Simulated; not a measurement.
CuCl, DFT, PBEsol, all-electron PAW with datasets made for the crystal, scalar-relativistic, run on 1 thread of Intel(R) Xeon(R) Platinum 8488C (Sapphire Rapids) on a shared host.

The cell comes from COD entry 9008865, which wasn't checked; take it as a given geometry. The listed cell was then made from it by scaling, straining or moving an atom.

Command: `dft run input.yaml --threads 1 --pin off --max-ram 6144MiB --backend cpu --events-out ev --progress --plain --runs-dir out`

```yaml
crystal:
  lattice:
    - [4.0273002993, 0.0, 0.0]
    - [-2.0136501497, 3.4877443679, 0.0]
    - [0.0, 0.0, 6.42]
  atoms:
    - { symbol: Cu, position: [0.3333333333, 0.6666666667, 0.0] }
    - { symbol: Cu, position: [0.6666666667, 0.3333333333, 0.5] }
    - { symbol: Cl, position: [0.3333333333, 0.6666666667, 0.385] }
    - { symbol: Cl, position: [0.6666666667, 0.3333333333, 0.885] }
kpoints:
  mp_grid: { grid: [12, 12, 7] }
scf:
  occupations: { method: fermi_dirac, width: 0.03 }
hamiltonian:
  xc: pbesol
  pseudopotentials: { kind: all_electron, datasets: crystal }
output:
  forces: true
  stress: true
  eigenvalues: true
  efg: { contact_densities: true }
```

(1) How large is the problem that the program sets up?

(2) About how long does it take, and how much memory does it use?

(3) And the same cell and mesh by PAW with the default files, asked for forces, stress, eigenvalues, efg, on the same hardware?

Results:

(1) 76 irreducible k-points, 857 plane waves at Γ, 22 bands.

(2) 44 s of wall time for 11 SCF iterations, with a peak of 1 GiB. Times on shared machines scatter by tens of per cent.

(3) 15 s, peak memory 0.49 GiB.
